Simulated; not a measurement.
# MnV: further runs on the relaxed cell

The task here is to estimate one member of a computed series from the others.

Method: DFT PBE, scalar-relativistic, plane waves, PAW.

1 further run of the same task is left out (set aside as unsound or not needed).

## The starting structure

It takes space group Pm-3m (No. 221, cubic). The conventional cell has a = 2.871 Å, b = 2.871 Å, c = 2.871 Å, α = 90.00°, β = 90.00°, γ = 90.00°. Around Mn (site symmetry m-3m) lie 8 V at 2.49 Å. V (site symmetry m-3m) is surrounded by 8 Mn at 2.49 Å.

Coordinates:

```cif
data_structure
_symmetry_space_group_name_H-M 'Pm-3m'
_symmetry_Int_Tables_number 221
_cell_length_a 2.8714
_cell_length_b 2.8714
_cell_length_c 2.8714
_cell_angle_alpha 90.000
_cell_angle_beta 90.000
_cell_angle_gamma 90.000
_cell_volume 23.68
loop_
_atom_site_label
_atom_site_type_symbol
_atom_site_symmetry_multiplicity
_atom_site_Wyckoff_symbol
_atom_site_fract_x
_atom_site_fract_y
_atom_site_fract_z
_atom_site_occupancy
Mn1 Mn 1 a 0.00000 0.00000 0.00000 1
V1 V 1 b 0.50000 0.50000 0.50000 1
```

This cell was relaxed beforehand with the same method: volume 11.84 Å³/atom, gap on the mesh none (metal).

The first run:

File input.yaml:

```yaml
crystal:
  lattice:
    - [2.8714344287, 0.0, 0.0]
    - [0.0, 2.8714344287, 0.0]
    - [0.0, 0.0, 2.8714344287]
  atoms:
    - { symbol: Mn, position: [0.0, 0.0, 0.0] }
    - { symbol: V, position: [0.5, 0.5, 0.5] }
basis:
  ecutwfc: 420
kpoints:
  mp_grid: { grid: [14, 14, 14] }
  band_path:
    path:
      - [[0.0, 0.0, 0.0], [0.0, 0.5, 0.0], [0.5, 0.5, 0.0], [0.0, 0.0, 0.0], [0.5, 0.5, 0.5], [0.0, 0.5, 0.0]]
      - [[0.5, 0.5, 0.5], [0.5, 0.5, 0.0]]
    npoints: 14
hamiltonian:
  xc: pbe
scf:
  occupations: { method: gaussian, width: 0.1 }
  n_extra_bands: 6
output:
  forces: true
  stress: true
  eigenvalues: true
  populations: true
  dos: { projected: true, de: 0.02, nscf_kmesh: { grid: [21, 21, 21] } }
  bader: true
  write_density: true
  write_potential: true
  elf: true
  volumetric_format: npy
```

Started as:

```sh
dft run input.yaml --threads 1 --pin off --max-ram 2560MiB --backend cpu --events-out ev --progress --plain --runs-dir out
```

Steps of the session up to this table: Bands, states and charges; Relaxing with PBEsol; Relaxing with LDA; The cell under PBE+D3(BJ).

One of the session's tables, all rows but one given; the rest of the session is left out.

It belongs to the step «Relaxed cells side by side». 

```
functional  a (Å)  b (Å)  c (Å)  volume (Å³/atom)
       PBE  2.871  2.871  2.871             11.84
    PBEsol  2.837  2.837  2.837             11.42
       LDA  2.810  2.810  2.810             11.10
PBE+D3(BJ)      ?      ?      ?                 ?
```

Q: Estimate the row for PBE+D3(BJ) from the others.

As computed: a (Å): 2.842; b (Å): 2.842; c (Å): 2.842; volume (Å³/atom): 11.48. In the column «a (Å)» it lies between PBEsol (2.837) and PBE (2.871).

Caveats from the session: The projections leave out shells that the potentials don't hold, such as empty d states. Spin polarisation is off in the runs that give these values; a magnetic solution could lie lower.

Wall time of the runs with 2 atoms in the input, where recorded: PBE cell relaxation, 21 s; PBEsol cell relaxation, 25 s; PBE+D3(BJ) cell relaxation, 25 s; LDA cell relaxation, 34 s; PBE single point, 36 s. They ran on one thread of Arm Neoverse N1. Each time covers all that its run computed. The hosts were shared, and the program was a development build.
